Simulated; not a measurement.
Input and command of a calculation (plane waves; scalar-relativistic PAW potentials unless the input names others):

```yaml
crystal:
  lattice:
    - [-2.8353409968, 2.8353409968, 4.134026705]
    - [2.8353409968, -2.8353409968, 4.134026705]
    - [2.8353409968, 2.8353409968, -4.134026705]
  atoms:
    - { symbol: Sr, position: [0.75, 0.25, 0.5] }
    - { symbol: Sr, position: [0.25, 0.75, 0.5] }
    - { symbol: Sn, position: [0.0, 0.0, 0.0] }
    - { symbol: Sn, position: [0.5, 0.5, 0.0] }
    - { symbol: O, position: [0.3083809107, 0.8083809107, 0.1167618213] }
    - { symbol: O, position: [0.8083809107, 0.6916190893, 0.5] }
    - { symbol: O, position: [0.1916190893, 0.3083809107, 0.5] }
    - { symbol: O, position: [0.6916190893, 0.1916190893, 0.8832381787] }
    - { symbol: O, position: [0.25, 0.25, 0.0] }
    - { symbol: O, position: [0.75, 0.75, 0.0] }
basis:
  ecutwfc: 420
  precision: f64
kpoints:
  mp_grid: { grid: [8, 8, 8], shift: [0.5, 0.5, 0.5] }
hamiltonian:
  xc: pbe
scf:
  occupations: { method: gaussian, width: 0.02 }
  eigensolver: { kind: davidson }
output:
  forces: true
  eigenvalues: true
  stress: true
```

```bash
dft run input.yaml --threads 2 --pin off --max-ram 5120MiB --backend cpu --events-out ev --progress --plain --runs-dir out
```

Abridged log:
```
Basis set: ecut = 420 eV, 2653 PW (Γ), exchange–correlation on 80×80×80 points (8 copies of the dense FFT grid, shifted against one another)
Bands: 52, of which v1, the nominal top of the filled ones, is band 42 counted from 1 (41 counted from 0)
Symmetry: 16 space group operations
k-points: 56 of 512
SCF iter   1: F=—  HF=-22548.471249 eV  |F-HF|=—  |Δ(HF+E_count)|=         —  Δρ=1.19e-3  dr2=1.33e-3  ethr=1.77e-3  ⟨swp⟩=16.2  Hψ=15686  notcnv=2
SCF iter   2: F=—  HF=-22548.474579 eV  |F-HF|=—  |Δ(HF+E_count)|=   3.33e-3  Δρ=6.17e-4  dr2=2.30e-4  ethr=1.58e-6  ⟨swp⟩=7.7  Hψ=11410  notcnv=1  defer=42
SCF iter   3: F=—  HF=-22548.474832 eV  |F-HF|=—  |Δ(HF+E_count)|=   2.53e-4  Δρ=2.88e-4  dr2=7.28e-5  ethr=2.74e-7  ⟨swp⟩=3.1  Hψ=5807  notcnv=0  defer=2
automatic band count: iteration 3 solves 48 bands in place of 52: the levels show a gap, and the empty bands left out lie too high to hold charge; the band table lists the bands solved (type scf.n_extra_bands for more)
SCF iter   4: F=—  HF=-22548.474940 eV  |F-HF|=—  |Δ(HF+E_count)|=   1.08e-4  Δρ=7.13e-5  dr2=4.31e-6  ethr=4.92e-9  ⟨swp⟩=3.1  Hψ=11956  notcnv=0  defer=1
SCF iter   5: F=—  HF=-22548.474941 eV  |F-HF|=—  |Δ(HF+E_count)|=   9.14e-7  Δρ=3.16e-5  dr2=1.08e-6  ethr=4.92e-9  ⟨swp⟩=4.0  Hψ=6423  notcnv=0  defer=1
SCF iter   6: F=-22548.474941 eV  HF=-22548.474941 eV  |F-HF|=4.50e-8  |Δ(HF+E_count)|=   1.70e-7  Δρ=9.65e-6  dr2=9.77e-8  ethr=1.29e-9  ⟨swp⟩=3.1  Hψ=6286  notcnv=0
SCF 1 converged in 6 iterations: F = -22548.474941 eV  dr2 = 9.77e-8
  Residual-converged pass: ⟨swp⟩=4.0  Hψ=8415  notcnv=0  max |occ|·‖R‖ = 6.3e-6 eV (tolerance 6.7e-6 eV) dr2=9.90e-8  dr2_onsite=7.80e-9  max |Δocc| = 0.0e0
SCF converged after 6 iterations
Free energy (F): -22548.474941 eV
Harris-Foulkes:  -22548.474941 eV  (|F-HF|=4.50e-8)
Internal energy: -22548.474941 eV  (E = F + TS)
E sigma→0 (E₀):  -22548.474941 eV
Fermi energy:    10.313125 eV
--- Forces (eV/Å), atoms counted from 1 ---
  atom   1  Sr     0.00000000     0.00000000     0.00000000
  atom   2  Sr     0.00000000     0.00000000     0.00000000
  atom   3  Sn     0.00000000     0.00000000     0.00000000
  atom   4  Sn     0.00000000     0.00000000     0.00000000
  atom   5  O     -0.00019628    -0.00019628     0.00000000
  atom   6  O      0.00019628    -0.00019628     0.00000000
  atom   7  O     -0.00019628     0.00019628     0.00000000
  atom   8  O      0.00019628     0.00019628     0.00000000
  atom   9  O      0.00000000     0.00000000     0.00000000
  atom  10  O      0.00000000     0.00000000     0.00000000
--- Stress (GPa, compression-positive) ---
        4.486609       0.000000       0.000000
        0.000000       4.486609       0.000000
        0.000000       0.000000       4.522944
  P = ⅓ Tr σ = 4.4987 GPa (44.987 kbar)
```

Apart from outputs, empty bands and the relaxation, which only the reference makes, the input differs from a reference run on usual settings in kpoints.mp_grid.shift: not typed → [0.5, 0.5, 0.5]; scf.eigensolver.kind: not typed → "davidson"; basis.precision: not typed → "f64". The reference, at the same geometry, ended its own course with pressure 4.50 GPa, largest force 0.000 eV/Å, gap on the mesh 1.90 eV. This run converged in 6 SCF iterations with an energy at zero smearing 0.02 meV/atom below the reference's, pressure 4.50 GPa, largest force 0.000 eV/Å, gap on the mesh 2.04 eV.

The run took 20 s on 2 threads of Arm Neoverse V1 (shared host), peak memory 0.56 GiB.